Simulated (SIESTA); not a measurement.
# Cu3Pd under changes of volume

One of the cells (12.812 Å³/atom); the others are scaled copies at fixed shape and fractional positions:

```
Pd Cu
1.0
     3.71444    0.00000    0.00000
     0.00000    3.71444    0.00000
     0.00000    0.00000    3.71444
Pd Cu
1 3
Direct
  0.00000 0.00000 0.00000
  0.50000 0.50000 0.00000
  0.50000 0.00000 0.50000
  0.00000 0.50000 0.50000
```

- Program: SIESTA 5.4.2
- Functional: PBEsol
- Potentials or basis: PseudoDojo 0.4 standard (PBEsol files)
- Basis: DZP (energy shift 0.003 Ry; two zetas on semicore shells)
- Grid cutoff: 800 Ry
- Energy shift: 0.003 Ry
- k mesh: 7 × 7 × 7
- Occupations: fermi-dirac, width 0.05 eV
- Spin: no spin polarisation

| volume (Å³/atom) | energy over the lowest point (meV/atom) | pressure (GPa) |
| --- | --- | --- |
| 11.807 | ? | ? |
| 12.058 | 1.38 | 2.6 |
| 12.310 | 0.00 | -0.9 |
| 12.812 | 13.59 | -7.4 |
| 13.063 | 27.38 | -9.9 |
| 13.315 | 44.73 | -12.0 |

What does the run at 11.807 Å³/atom give?

Energy over the lowest point 8.51 meV/atom; pressure 6.7 GPa.

Worked out: A Birch-Murnaghan fit of order 3 (a polynomial in V^(-2/3)) to the other rows has its minimum at 12.24 Å³/atom with B0 = V·E''(V) = 186 GPa and B' = 6.0. It gives 9.46 meV/atom at 11.807 Å³/atom, against the run's 8.51, and -dE/dV = 7.5 GPa, against 6.7.

Energies are extrapolated to zero smearing.

Caveats: short orbitals over semicore shells can move pressures by several GPa; the basis of atomic orbitals isn't converged, which shifts pressures, moduli and gaps.

Timing: 6 timed runs behind this (PBEsol single point; inputs of 4 atoms) took 2.7 to 3.8 min of wall time each (median 3.6 min), on one thread of AMD EPYC 7R43 (Zen 3). Launch command of the longest: `siesta Cu3Pd.fdf > Cu3Pd.out 2>&1`. The hosts were shared with other jobs.
